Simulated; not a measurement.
Crystal: SiRu.

```
Ru Si
1.0
     2.91612    0.00000    0.00000
     0.00000    2.91612    0.00000
     0.00000    0.00000    2.91612
Ru Si
1 1
Cartesian
  0.0000 0.0000 0.0000
  1.4581 1.4581 1.4581
```

The cell comes from a database or a generator and needn't be the stable form of this composition.

Base run:

```yaml
Program: an electronic-structure code
Functional: PBEsol
Potentials_or_basis: all-electron LAPW, scalar-relativistic
Cutoff: 250 eV
Density_cutoff: 999 eV
Basis_error_allowed: 0.001 eV/atom
k_mesh: 9 × 9 × 9
Occupations: fermi-dirac, width 0.05 eV
Spin: no spin polarisation
Hubbard_terms: Ru d U = 8 eV
```

Its results: band gap on the k mesh none (metal or under the smearing width); pressure -7.6 GPa.

Question: After a change of settings the same cell gave: band gap on the k mesh none (metal or under the smearing width); pressure -6.3 GPa. Which change was it?
A. hubbard terms from Ru d U = 8 eV to Ru d U = 6 eV
B. hubbard terms from Ru d U = 8 eV to none
C. hubbard terms from Ru d U = 8 eV to Ru d U = 2 eV

Answer: A.

Caveats: U is the effective U less J, on atomic orbitals that reach past the spheres; U without spin polarisation on a metal has little footing; the U is typed as a test and isn't derived for this compound.

Not every run made on this cell is shown here.

Timing: 10 timed runs behind this (inputs of 2 atoms) needed 3.7 to 12 s of wall time each (median 8.2 s), on one thread of various Arm Neoverse and Intel Xeon processors. Launch command: `dft run input.yaml --threads 1 --pin off --max-ram 3072MiB --backend cpu --events-out ev --progress --plain --runs-dir out`. The hosts were shared, so the times are rough. The program was a development build.
